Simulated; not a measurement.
## BaSO₄ (F-43m), zone-centre modes

The calculation used DFT PBE, scalar-relativistic, plane waves, PAW. The runs took a 420 eV cutoff, a Γ-centred 6×6×6 mesh and Gaussian smearing (0.05 eV). No spin polarisation.

The starting cell (relaxed at this level; it needn't be the usual structure):

```yaml
crystal:
  lattice:
    - [0.00000, 3.69563, 3.69563]
    - [3.69563, 0.00000, 3.69563]
    - [3.69563, 3.69563, 0.00000]
  atoms:
    - { symbol: Ba, position: [0.50000, 0.50000, 0.50000] }
    - { symbol: S, position: [0.00000, 0.00000, 0.00000] }
    - { symbol: O, position: [0.11677, 0.11677, 0.11677] }
    - { symbol: O, position: [0.64968, 0.11677, 0.11677] }
    - { symbol: O, position: [0.11677, 0.64968, 0.11677] }
    - { symbol: O, position: [0.11677, 0.11677, 0.64968] }
```

Harmonic modes by finite displacements of 0.02 Å, without the LO–TO term.

**Question.** At this geometry, is the structure stable against these modes?

**Answer.** No: 3 modes are unstable, the strongest at 149i cm⁻¹.

**Question.** List the wavenumbers in cm⁻¹.

**Answer.** 149i, 149i, 149i, 0, 0, 0, 51, 51, 51, 419, 419, 585, 585, 585, 955, 1075, 1075, 1075.

Cost: 1 run of about 1.1 core-minutes, on Arm Neoverse V1 (shared hosts).